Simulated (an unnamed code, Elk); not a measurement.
**ZnPd: levels along high-symmetry lines**

```yaml
crystal:
  lattice:
    - [2.89914, 0.00000, 0.00000]
    - [0.00000, 2.89914, 0.00000]
    - [0.00000, 0.00000, 3.34600]
  atoms:
    - { symbol: Zn, position: [0.50000, 0.50000, 0.50000] }
    - { symbol: Pd, position: [0.00000, 0.00000, 0.00000] }
```

Atom numbers follow the list: Zn1, Pd2.

The cell is COD entry 1538775, as deposited and not checked against the literature; nothing was relaxed.

Spin polarisation is left out, and whether a magnetic state lies lower isn't shown here.

These are results of DFT, TB-mBJ exchange potential with LDA correlation, all-electron APW+lo, Dirac cores, scalar-relativistic bands (Elk 11.2.3 with local patches), not measurements.

The runs use a Γ-centred 11×11×10 k mesh, Fermi–Dirac smearing of 0.0272 eV, R·Kmax = 8 on the mean sphere radius, lmax = 10, no spin polarisation; the energy settled, though the test on the potential was never met; the unnamed code's LAPW agrees with Elk's plain run of this crystal in finding no gap (where the two part, Elk's levels and gaps are left out).

Points in fractions of the reciprocal vectors of this cell: Γ (0, 0, 0), X (0, 0.5, 0), M (0.5, 0.5, 0), Z (0, 0, 0.5), R (0, 0.5, 0.5), A (0.5, 0.5, 0.5). The path joins them by straight lines in the order Γ–X–M–Γ–Z–R–A–Z–X; legs that retrace an earlier one aren't tabulated. Energies are in eV from the Fermi level.

(1) Is there a gap?

(2) List the levels between -20 and 10 eV at the symmetry points.

Results:

(1) none: bands cross the Fermi level, a metal.

(2) 
Γ: -9.15, -8.38, -8.34, -7.76 (×2), -7.63, -4.46, -4.20, -2.42 (×2), -2.13, 4.27, 8.69 (×2)
X: -8.10, -7.90, -7.87, -7.78, -7.63, -5.55, -4.32, -4.10, -4.03, -3.26, -2.50, 0.18
M: -8.43, -8.17, -8.16 (×2), -7.40, -5.33, -3.26, -3.09 (×2), -1.28, -0.11 (×2), 4.73, 5.65
Z: -8.19, -8.12, -7.71 (×2), -7.59, -5.91, -5.49, -4.63, -3.13 (×2), -2.19, -1.66
R: -8.31, -8.30, -7.93, -7.85, -7.54, -5.67, -4.02, -2.82, -2.55, -1.94, -1.30, -0.71, 3.48, 4.28
A: -8.15, -8.01 (×2), -7.52, -7.41, -5.38, -5.06 (×2), -2.03, -1.27, 3.61, 5.67, 5.75 (×2), 6.32 (×2), 7.99, 9.96

Cost: 3 timed runs behind this (inputs of 2 atoms; 1 unconverged or failed). Wall time on one thread (processor not recorded), for example: unnamed code, 42 s. The unnamed code was a development build.
